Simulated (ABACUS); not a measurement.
# TiSeS (P3m1) in ABACUS: reference runs, part 2 of 2

ABACUS 3.10.1.

## (3) Single point, PBE (atoms moved at random, drawn with an rms of 0.05 Å)

Input file INPUT:

```
INPUT_PARAMETERS
suffix              TiSeS
calculation         scf
basis_type          pw
pseudo_dir          ./
symmetry            1
dft_functional      pbe
ecutwfc             87
pseudo_rcut         10
nspin               1
nbands              21
ks_solver           dav
smearing_method     fd
smearing_sigma      0.00367493
scf_thr             1e-08
scf_nmax            100
mixing_type         broyden
mixing_beta         0.7
cal_force           1
cal_stress          1
out_chg             1
out_pot             2
out_elf             1
```

Input file STRU:

```
ATOMIC_SPECIES
Se 78.9710 Se.upf
Ti 47.8670 Ti.upf
S 32.0600 S.upf

LATTICE_CONSTANT
1.8897261246

LATTICE_VECTORS
3.4882679803 0.0000000000 0.0000000000
-1.7441339901 3.0209286861 0.0000000000
0.0000000000 0.0000000000 6.1818937500

ATOMIC_POSITIONS
Direct

Se
0.0
1
0.6671300000 0.3216940000 0.2439620000 1 1 1

Ti
0.0
1
0.3251480000 0.6568700000 0.9934580000 1 1 1

S
0.0
1
0.0138260000 0.0243400000 0.7710970000 1 1 1
```

Input file KPT:

```
K_POINTS
0
Gamma
9 9 5 0 0 0
```

Potentials or basis: PseudoDojo NC SR 0.4.1 PBE standard, plane waves.

Started as:

```console
> OMP_NUM_THREADS=1 mpirun -np 4 abacus > log
```

running log:

```text
ABACUS v3.10.1

               Atomic-orbital Based Ab-initio Computation at UStc

 ------------------------------------------------------------------------------------

 READING GENERAL INFORMATION
                           global_out_dir = OUT.TiSeS/
                           global_in_card = INPUT
                               pseudo_dir = ./
                              orbital_dir =
                                    DSIZE = 4
                                    GSIZE = 1

 READING UNITCELL INFORMATION
                                    ntype = 3
                  lattice constant (Bohr) = 1.88973
              lattice constant (Angstrom) = 1

 READING ATOM TYPE 1
                               atom label = Se
                      L=0, number of zeta = 1
                      L=1, number of zeta = 1
                      L=2, number of zeta = 1
             number of atom for this type = 1

 READING ATOM TYPE 2
                               atom label = Ti
                      L=0, number of zeta = 1
                      L=1, number of zeta = 1
                      L=2, number of zeta = 1
             number of atom for this type = 1

 READING ATOM TYPE 3
                               atom label = S
                      L=0, number of zeta = 1
                      L=1, number of zeta = 1
                      L=2, number of zeta = 1
             number of atom for this type = 1

                        TOTAL ATOM NUMBER = 3
DIRECT COORDINATES
    atom                   x                   y                   z     mag                  vx                  vy                  vz
taud_Se1            0.6671300000        0.3216940000        0.2439620000  0.0000        0.0000000000        0.0000000000        0.0000000000
taud_Ti1            0.3251480000        0.6568700000        0.9934580000  0.0000        0.0000000000        0.0000000000        0.0000000000
taud_S1            0.0138260000        0.0243400000        0.7710970000  0.0000        0.0000000000        0.0000000000        0.0000000000

                          Volume (Bohr^3) = 439.611
[... 262 lines left out ...]

 -------------------------------------------
 SELF-CONSISTENT
 -------------------------------------------
                                 init_chg = atomic

 PW ALGORITHM --------------- ION=   1  ELEC=   1--------------------------------
 Notice: Threshold on eigenvalues was too large.
 hsover_error=0.34 > DRHO=0.20557
 Origin diag ethr = 0.01
 New diag ethr = 0.000604619

 Density error is 0.207819457924
                          Error Threshold = 0.000604618616728
----------------------------------------------------------
     Energy           Rydberg                 eV
----------------------------------------------------------
 E_KohnSham     -383.4357941327      -5216.9116173597
 E_Harris       -384.7615939564      -5234.9500493698
 E_Fermi        0.5980872458         8.1373944438
----------------------------------------------------------
[... 99 lines left out ...]
 Density error is 2.71899020276e-09
                          Error Threshold = 5.35659500589e-11
----------------------------------------------------------
     Energy           Rydberg                 eV
----------------------------------------------------------
 E_KohnSham     -383.5219459557      -5218.0837730450
 E_KS(sigma->0) -383.5217628354      -5218.0812815660
 E_Harris       -383.5220315107      -5218.0849370804
 E_band         -43.9114289747       -597.4456413786
 E_one_elec     -247.4311937995      -3366.4740986153
 E_Hartree      131.5359754020       1789.6387574544
 E_xc           -72.2163393070       -982.5537032771
 E_Ewald        -195.4100220106      -2658.6897456490
 E_entropy(-TS) -0.0003662405        -0.0049829579
 E_descf        0.0000000000         0.0000000000
 E_exx          0.0000000000         0.0000000000
 E_Fermi        0.6005118642         8.1703830697
----------------------------------------------------------

 charge density convergence is achieved
 final etot is -5218.083773 eV
 EFERMI = 8.1703830697 eV
The vacuum level is 13.126778293 eV

 STATE ENERGY(eV) AND OCCUPATIONS    NSPIN == 1
 1/203 kpoint (Cartesian) = 0.0000 0.0000 0.0000 (1491 pws)
       1       -49.5184     0.00493827
       2       -39.1111     0.00493827
       3       -39.1089     0.00493827
       4       -39.0740     0.00493827
       5       -39.0715     0.00493827
       6       -39.0543     0.00493827
[... 128 lines left out ...]
      20        9.30372    1.41430e-12
      21        11.3343    3.25692e-30

[... levels at 197 further k points ...]

------------------------------------------------------------------------------------------
 TOTAL-FORCE (eV/Angstrom)
------------------------------------------------------------------------------------------
                       Se1        -0.0828638916         0.2494327316         0.5319067993
                       Ti1         0.0661456003         0.2144897932        -0.6246798313
                        S1         0.0167182913        -0.4639225247         0.0927730320
------------------------------------------------------------------------------------------

----------------------------------------------------------------
 TOTAL-STRESS (KBAR)
----------------------------------------------------------------
        -3.3628275949         1.2797434782        -3.6755592014
         1.2797434782         9.8003009020        24.6052120043
        -3.6755592014        24.6052120043        22.6746579629
----------------------------------------------------------------
 TOTAL-PRESSURE: 9.704044 KBAR

 --------------------------------------------
 !FINAL_ETOT_IS -5218.0837730449839000 eV
 --------------------------------------------
```

stdout:

```text
ABACUS v3.10.1

               Atomic-orbital Based Ab-initio Computation at UStc

%%%%%%%%%%%%%%%%%%%%%%%%%%%%%%%%%%%%%%%%%%%%%%%%%%%%%%%%%%%%%%%%%%%%%%%%%%%%%%%%%%%%%%%%%%%%%%%%%%%%%%%%%
[... 38 lines left out ...]
----------------------------------------------------------------
 TOTAL-STRESS (KBAR)
----------------------------------------------------------------
        -3.3628275949         1.2797434782        -3.6755592014
         1.2797434782         9.8003009020        24.6052120043
        -3.6755592014        24.6052120043        22.6746579629
----------------------------------------------------------------
 TOTAL-PRESSURE: 9.704044 KBAR
```

Run time: 66 s. Hardware: 4 MPI ranks of AMD EPYC 9R45 (Zen 5), shared host; peak memory 0.8 GiB.

Results:

```yaml
Free_energy: -5218.0838 eV
Pressure: 1.0 GPa
Largest_force: 0.664 eV/Å
Band_gap_on_the_k_mesh: none (metal or under the smearing width)
```

Forces in eV/Å, atoms in the order of the input:
```
Se  -0.083  0.249  0.532
Ti   0.066  0.214 -0.625
S    0.017 -0.464  0.093
```
